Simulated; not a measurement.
NaFeO2:

```xyz
4
Lattice="1.5090 0.8712 5.3371 -1.5090 0.8712 5.3371 0.0000 -1.7424 5.3371" Properties=species:S:1:pos:R:3 pbc="T T T"
Fe    0.0000    0.0000    8.0056
Na    0.0000    0.0000    0.0000
O     0.0000    0.0000    3.7604
O     0.0000    0.0000   12.2508
```

The cell is a database's computed one.

```yaml
Program: an electronic-structure code
Task: relaxation of cell and atoms
Functional: LDA
Potentials_or_basis: built-in PAW
Cutoff: "420 eV (not typed: the program's choice for these potentials)"
k_mesh: 10 × 10 × 10
Occupations: fermi-dirac, width 0.05 eV
Spin: collinear spin, ferromagnetic start
Starting_moments: "[3.0, 0.0, 0.0, 0.0] μB"
```

At the start: volume 10.52 Å³/atom.

How do energy, volume and symmetry change on relaxing?

It ends after 10 steps and the volume is 8.95 Å³/atom (-14.9 %); space group R-3m (No. 166, to 0.05 Å); moment 1.00 μB per cell.

The path:
```tsv
step	energy change (eV)	largest force (eV/Å)	volume (Å³)
1	0.0000	0.4801	42.10
2	-0.1868	1.8224	40.72
3	-0.6499	0.2794	37.61
4	-0.7173	0.2909	35.93
5	-0.7207	0.0394	36.07
6	-0.7214	0.0027	35.99
7	-0.7215	0.0000	35.97
8	-0.7047	0.0043	35.97
9	-0.7061	0.0005	35.81
10	-0.7051	0.0001	35.81
```

Final structure:
```yaml
crystal:
  lattice:
    - [1.42711, 0.82394, 5.07551]
    - [-1.42711, 0.82394, 5.07551]
    - [0.00000, -1.64788, 5.07551]
  atoms:
    - { symbol: Fe, position: [0.50000, 0.50000, 0.50000] }
    - { symbol: Na, position: [0.00000, 0.00000, 0.00000] }
    - { symbol: O, position: [0.23074, 0.23074, 0.23074] }
    - { symbol: O, position: [0.76926, 0.76926, 0.76926] }
```

Caveat: the plane-wave basis is chosen anew once the cell has moved, so the energies of steps on either side of that aren't comparable; the pressure holds a Pulay correction of +1.0 GPa for the finite cutoff; a cell with one magnetic atom can't hold antiferromagnetic order, which such compounds often take; the PAW data sets come from PBE, with cores solved anew for the run's functional, which leaves a small shift of forces and pressure.

Run time: the LDA cell relaxation behind this (4 atoms in its input) took 51 s of wall time on 2 threads of Intel Xeon Platinum 8375C (Ice Lake), with a peak memory of 0.53 GiB. The command was `dft run input.yaml --threads 2 --pin off --max-ram 5632MiB --backend cpu --events-out ev --progress --plain --runs-dir out`. The host was shared, so the time is rough. The program was a development build.
